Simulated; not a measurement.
Runs of the program on NbRu. Symmetry: Pm-3m, No. 221, cubic system. Conventional cell: a = 3.184 Å, b = 3.184 Å, c = 3.184 Å, α = 90.00°, β = 90.00°, γ = 90.00°. Around Ru (site symmetry m-3m) lie 8 Nb at 2.76 Å. Nb (site symmetry m-3m) is surrounded by 8 Ru at 2.76 Å.

```csv
task,level,spin,cell,k mesh,points for each segment of the path,gap on the mesh (eV),pressure (GPa)
relaxation of cell and atoms,RPBE,off,relaxed,8 × 8 × 8,-,none,0.0
band structure,RPBE,off,as given,8 × 8 × 8,14,none,1.4
band structure,PBEsol,"SOC, no magnetisation",as given,6 × 6 × 6,14,none,(a)
band structure,revPBE,off,as given,8 × 8 × 8,14,none,0.4
```

Alike in all rows: potentials or basis built-in PAW; cutoff (eV) 420; smearing fermi-dirac 0.05 eV.

Task: Fill in the values left out.

Result: (a) -9.3.

Caveats: the PAW data sets come from PBE, with cores solved anew for the run's functional, which leaves a small shift of forces and pressure; the plane-wave basis is chosen anew once the cell has moved, so the energies of steps on either side of that aren't comparable (some runs).

A k mesh can miss the band edges, and rows without SOC leave out spin-orbit coupling on Nb, Ru.

A gap of «none» marks a metal or a gap under the smearing width.

Wall-clock times with 2 atoms in the input: revPBE band structure, 0.89 s; RPBE band structure, 1.1 s; RPBE cell relaxation, 2.4 s; PBEsol band structure with spin-orbit coupling, 6.2 s. They ran on 2 threads of Intel Xeon 6975P-C (Granite Rapids). This isn't a like-for-like benchmark. The hosts were shared with other jobs. The program was a development build.
